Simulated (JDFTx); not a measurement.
# MgBr2 (P-3m1) in JDFTx: equation of state, part 2 of 2

JDFTx 1.7.0 (patched build). Earlier steps stand in the parts before.

## 4. Equation of state, PBEsol, 25.71 Å³/atom (volume scaled by 0.98)

MgBr2.in reads:

```
lattice \
    7.1515338940    -3.5757669471     0.0000000000 \
    0.0000000000     6.1934100282     0.0000000000 \
    0.0000000000     0.0000000000    11.7502892853
coords-type Lattice
ion Br     0.6666666667     0.3333333333     0.7500000000 1
ion Br     0.3333333333     0.6666666667     0.2500000000 1
ion Mg     0.0000000000     0.0000000000     0.0000000000 1

ion-species pseudo/Br.upf
ion-species pseudo/Mg.upf
elec-cutoff 42 336
elec-ex-corr gga-PBEsol
kpoint-folding 8 8 5
elec-smearing Fermi 0.0018374661
elec-n-bands 18
electronic-SCF nIterations 100 energyDiffThreshold 1e-09
electronic-minimize nIterations 30 energyDiffThreshold 1e-7
forces-output-coords Cartesian

dump-name run.$VAR
dump End Ecomponents EigStats BandEigs Kpoints Forces Stress
```

On the command line:

```console
jdftx -c 1 -i MgBr2.in -o MgBr2.out
```

Hardware: 1 thread of Intel Xeon 6975P-C (Granite Rapids), shared host.

The run converged. Its results:

```yaml
Free_energy: -2355.6202 eV
Pressure: -0.1 GPa
Largest_force: 0.302 eV/Å
Band_gap_on_the_k_mesh: 4.20 eV, direct
Loewdin_charges: Br -0.60; Mg +1.40 e
```

Caveat: an odd mesh through Γ misses points on the zone boundary, where band edges often lie; the cell's inner coordinates are idealised or old, which leaves forces on the atoms; this functional lacks dispersion, which binds the layers, so the pressure and a relaxed spacing across them are unreliable.

## 5. Equation of state, PBEsol, 26.23 Å³/atom

Edit MgBr2.in of step 4 so:

```diff
@@ -1,5 +1,5 @@
 lattice \
-    7.1515338940    -3.5757669471     0.0000000000 \
-    0.0000000000     6.1934100282     0.0000000000 \
-    0.0000000000     0.0000000000    11.7502892853
+    7.1998565348    -3.5999282674     0.0000000000 \
+    0.0000000000     6.2352586627     0.0000000000 \
+    0.0000000000     0.0000000000    11.8296855402
 coords-type Lattice
```

On the command line:

```console
jdftx -c 1 -i MgBr2.in -o MgBr2.out
```

It converged, with:

- Free energy: -2355.6149 eV
- Pressure: -0.9 GPa
- Largest force: 0.398 eV/Å
- Band gap on the k mesh: 4.12 eV, direct
- Loewdin charges: Br -0.60; Mg +1.40 e

Caveat: an odd mesh through Γ misses points on the zone boundary, where band edges often lie; the cell's inner coordinates are idealised or old, which leaves forces on the atoms; this functional lacks dispersion, which binds the layers, so the pressure and a relaxed spacing across them are unreliable.

## 6. Equation of state, PBEsol, 26.76 Å³/atom (volume scaled by 1.02)

Edit MgBr2.in of step 5 so:

```diff
@@ -1,5 +1,5 @@
 lattice \
-    7.1998565348    -3.5999282674     0.0000000000 \
-    0.0000000000     6.2352586627     0.0000000000 \
-    0.0000000000     0.0000000000    11.8296855402
+    7.2475390935    -3.6237695467     0.0000000000 \
+    0.0000000000     6.2765529699     0.0000000000 \
+    0.0000000000     0.0000000000    11.9080301116
 coords-type Lattice
```

Potentials or basis: PseudoDojo-SR-PBEsol-0.4.1-standard with smoothed tails.

On the command line:

```console
jdftx -c 1 -i MgBr2.in -o MgBr2.out
```

Results (log left out):

* Free energy: -2355.6024 eV
* Pressure: -1.6 GPa
* Largest force: 0.486 eV/Å
* Band gap on the k mesh: 4.04 eV, direct
* Loewdin charges: Br -0.60; Mg +1.40 e

Caveat: an odd mesh through Γ misses points on the zone boundary, where band edges often lie; the cell's inner coordinates are idealised or old, which leaves forces on the atoms; this functional lacks dispersion, which binds the layers, so the pressure and a relaxed spacing across them are unreliable.

## 7. Equation of state, PBEsol, 27.28 Å³/atom (volume scaled by 1.04)

Edit MgBr2.in of step 6 so:

```diff
@@ -1,5 +1,5 @@
 lattice \
-    7.2475390935    -3.6237695467     0.0000000000 \
-    0.0000000000     6.2765529699     0.0000000000 \
-    0.0000000000     0.0000000000    11.9080301116
+    7.2946023545    -3.6473011772     0.0000000000 \
+    0.0000000000     6.3173109494     0.0000000000 \
+    0.0000000000     0.0000000000    11.9853571492
 coords-type Lattice
```

Potentials or basis: PseudoDojo-SR-PBEsol-0.4.1-standard with smoothed tails.

On the command line:

```console
jdftx -c 1 -i MgBr2.in -o MgBr2.out
```

Output:

```text
*************** JDFTx 1.7.0 (patched build) ***************

Input parsed successfully to the following command list (including defaults):
[... the input with its defaults ...]

---------- Setting up symmetries ----------

Found 24 point-group symmetries of the bravais lattice
Found 12 space-group symmetries with basis
Applied RMS atom displacement 3.43871e-10 bohrs to make symmetries exact.

---------- Initializing the Grid ----------
R =
[       7.2946      -3.6473            0  ]
[            0      6.31731            0  ]
[            0            0      11.9854  ]
unit cell volume = 552.312
G =
[   0.861347   0.497299         -0  ]
[          0   0.994598          0  ]
[          0         -0   0.524238  ]
Minimum fftbox size, Smin = [  64  64  100  ]
Chosen fftbox size, S = [  64  64  100  ]

---------- Initializing tighter grid for wavefunction operations ----------
R =
[       7.2946      -3.6473            0  ]
[            0      6.31731            0  ]
[            0            0      11.9854  ]
unit cell volume = 552.312
G =
[   0.861347   0.497299         -0  ]
[          0   0.994598          0  ]
[          0         -0   0.524238  ]
Minimum fftbox size, Smin = [  44  44  72  ]
Chosen fftbox size, S = [  48  48  72  ]

---------- Exchange Correlation functional ----------
Initalized PBEsol GGA exchange.
Initalized PBEsol GGA correlation.

---------- Setting up pseudopotentials ----------
Width of ionic core gaussian charges (only for fluid interactions / plotting) set to 0

Reading pseudopotential file 'pseudo/Br.upf':
  'Br' pseudopotential, 'PBESOL' functional
  Generated using ONCVPSP code by D. R. Hamann
  7 valence electrons, 2 orbitals, 6 projectors, 1001 radial grid points, with lMax = 2
[... 70 lines left out ...]
	FillingsUpdate:  mu: +0.188230790  nElectrons: 24.000000
SCF: Cycle:  9   F: -86.566091985493159   dF: -3.663e-09   |Residual|: 1.007e-05   |deigs|: 1.495e-05
	FillingsUpdate:  mu: +0.188230635  nElectrons: 24.000000
SCF: Cycle: 10   F: -86.566091986669264   dF: -1.176e-09   |Residual|: 3.371e-06   |deigs|: 4.096e-05
	FillingsUpdate:  mu: +0.188230016  nElectrons: 24.000000
SCF: Cycle: 11   F: -86.566091986938744   dF: -2.695e-10   |Residual|: 1.171e-06   |deigs|: 9.561e-06
	FillingsUpdate:  mu: +0.188229898  nElectrons: 24.000000
SCF: Cycle: 12   F: -86.566091987027718   dF: -8.897e-11   |Residual|: 7.937e-07   |deigs|: 7.750e-06
SCF: Converged (|Delta E|<1.000000e-09 for 2 iters).

Setting wave functions to eigenvectors of Hamiltonian

# Stress tensor in Cartesian coordinates [Eh/a0^3]:
[   6.7114e-05            0            0  ]
[            0   6.7114e-05            0  ]
[            0            0   9.5496e-05  ]

# Ionic positions in lattice coordinates:
ion Br   0.666666666666667   0.333333333333333   0.750000000000000 1
ion Br   0.333333333333333   0.666666666666667   0.250000000000000 1
ion Mg   0.000000000000000  -0.000000000000000   0.000000000000000 1

# Forces in Cartesian coordinates:
force Br  -0.000000000000000   0.000000000000000   0.011044135529369 1
force Br   0.000000000000000  -0.000000000000000  -0.011044135529368 1
force Mg  -0.000000000000000  -0.000000000000000   0.000000000000000 1

# Energy components:
   Eewald =      -44.3959273741707179
       EH =       30.9251998359417541
     Eloc =      -88.2803905202240742
      Enl =      -13.6468684979832684
      Exc =      -18.0995264530888953
 Exc_core =        4.3349431372912486
       KE =       42.5964778852062267
-------------------------------------
     Etot =      -86.5660919870277183
       TS =        0.0000000000000066
-------------------------------------
        F =      -86.5660919870277183

IonicMinimize: Iter:   0  F: -86.566091987027718  |grad|_K:  5.206e-03
IonicMinimize: None of the convergence criteria satisfied after 0 iterations.

#--- Lowdin population analysis ---
# oxidation-state Br -0.597 -0.597
# oxidation-state Mg +1.398

Dumping 'run.eigStats' ...
	eMin: -2.638496 at state 0 ( [ +0.000000 +0.000000 +0.000000 ] spin 0 )
	HOMO: +0.087797 at state 0 ( [ +0.000000 +0.000000 +0.000000 ] spin 0 )
	mu  : +0.188230
	LUMO: +0.233282 at state 0 ( [ +0.000000 +0.000000 +0.000000 ] spin 0 )
	eMax: +0.488541 at state 20 ( [ +0.000000 +0.500000 +0.400000 ] spin 0 )
	HOMO-LUMO gap: +0.145485
	Optical gap  : +0.145485 at state 0 ( [ +0.000000 +0.000000 +0.000000 ] spin 0 )
Done!
[note: mu as printed may lie anywhere between the filled and the empty levels]
```

Hardware: 1 thread of Intel Xeon 6975P-C (Granite Rapids), shared host.

Results:

- Free energy: -2355.5834 eV
- Pressure: -2.3 GPa
- Largest force: 0.568 eV/Å
- Band gap on the k mesh: 3.96 eV, direct
- Loewdin charges: Br -0.60; Mg +1.40 e

Caveat: an odd mesh through Γ misses points on the zone boundary, where band edges often lie; the cell's inner coordinates are idealised or old, which leaves forces on the atoms; this functional lacks dispersion, which binds the layers, so the pressure and a relaxed spacing across them are unreliable.

## 8. Equation of state, PBEsol, 27.81 Å³/atom (volume scaled by 1.06)

Edit MgBr2.in of step 7 so:

```diff
@@ -1,5 +1,5 @@
 lattice \
-    7.2946023545    -3.6473011772     0.0000000000 \
-    0.0000000000     6.3173109494     0.0000000000 \
-    0.0000000000     0.0000000000    11.9853571492
+    7.3410660425    -3.6705330212     0.0000000000 \
+    0.0000000000     6.3575496837     0.0000000000 \
+    0.0000000000     0.0000000000    12.0616990620
 coords-type Lattice
```

On the command line:

```console
jdftx -c 1 -i MgBr2.in -o MgBr2.out
```

It converged, with:

```
Free energy            : -2355.5585 eV
Pressure               : -2.8 GPa
Largest force          : 0.644 eV/Å
Band gap on the k mesh : 3.89 eV, direct
Loewdin charges        : Br -0.60; Mg +1.40 e
```

Caveat: an odd mesh through Γ misses points on the zone boundary, where band edges often lie; the cell's inner coordinates are idealised or old, which leaves forces on the atoms; this functional lacks dispersion, which binds the layers, so the pressure and a relaxed spacing across them are unreliable.

## 9. Equation of state, PBEsol

Potentials or basis: PseudoDojo-SR-PBEsol-0.4.1-standard with smoothed tails.

No new run: the results of the series are fitted here.

What came out:

```yaml
Equilibrium_volume: 25.62 Å³/atom
Bulk_modulus_at_fixed_shape_and_positions: 41 GPa
Pressure_derivative_of_the_bulk_modulus: 4.4
```

Energy against volume, from the lowest point:
```tsv
volume (Å³/atom)	energy (meV/atom)
24.658	4.93
25.183	0.95
25.707	0.00
26.232	1.75
26.757	5.92
27.281	12.27
27.806	20.56
```

Caveat: the cell was scaled at fixed shape and fractional positions, which overstates the stiffness of a crystal with free parameters, most of all of layers and chains; the cell's inner coordinates are idealised or old, which leaves forces on the atoms; this functional lacks dispersion, which binds the layers, so the pressure and a relaxed spacing across them are unreliable.
